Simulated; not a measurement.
Relax this structure to zero stress and force, keeping its symmetry:

```
CELL_PARAMETERS angstrom
3.99420 0.00000 0.00000
-1.99710 3.45907 0.00000
0.00000 0.00000 4.88086
ATOMIC_POSITIONS crystal
Al 0.00000 0.00000 0.00000
Al 0.33333 0.66667 0.64808
Al 0.66667 0.33333 0.35192
Ni 0.33333 0.66667 0.14657
Ni 0.66667 0.33333 0.85343
```

All numbers below come from an electronic-structure code, DFT PBE, scalar-relativistic, plane waves, PAW.

Cutoff 420 eV; k points 12×12×8 on the computed 5-atom cell (Γ-centred); Gaussian smearing, width 0.10 eV; no spin polarisation.

Question: What does it relax to?

Answer: The volume rises by 0.40 Å³/atom to 13.89 Å³/atom, and the energy falls by 5.4 meV/atom. Final structure:
```cif
data_structure
_symmetry_space_group_name_H-M 'P 1'
_symmetry_Int_Tables_number 1
_cell_length_a 4.0427
_cell_length_b 4.0427
_cell_length_c 4.9054
_cell_angle_alpha 90.000
_cell_angle_beta 90.000
_cell_angle_gamma 120.000
_cell_volume 69.43
loop_
_atom_site_label
_atom_site_type_symbol
_atom_site_fract_x
_atom_site_fract_y
_atom_site_fract_z
_atom_site_occupancy
Al1 Al 0.00000 0.00000 0.00000 1
Al2 Al 0.33333 0.66667 0.64762 1
Al3 Al 0.66667 0.33333 0.35238 1
Ni1 Ni 0.33333 0.66667 0.14658 1
Ni2 Ni 0.66667 0.33333 0.85342 1
```

A run of the PBE cell relaxation behind this (5 atoms in its input) needed 69 s (wall time) on one thread of Arm Neoverse V1. Launch command: `dft run input.yaml --threads 1 --pin off --max-ram 2560MiB --backend cpu --events-out ev --progress --plain --runs-dir out`. The host was shared, and the program was a development build.
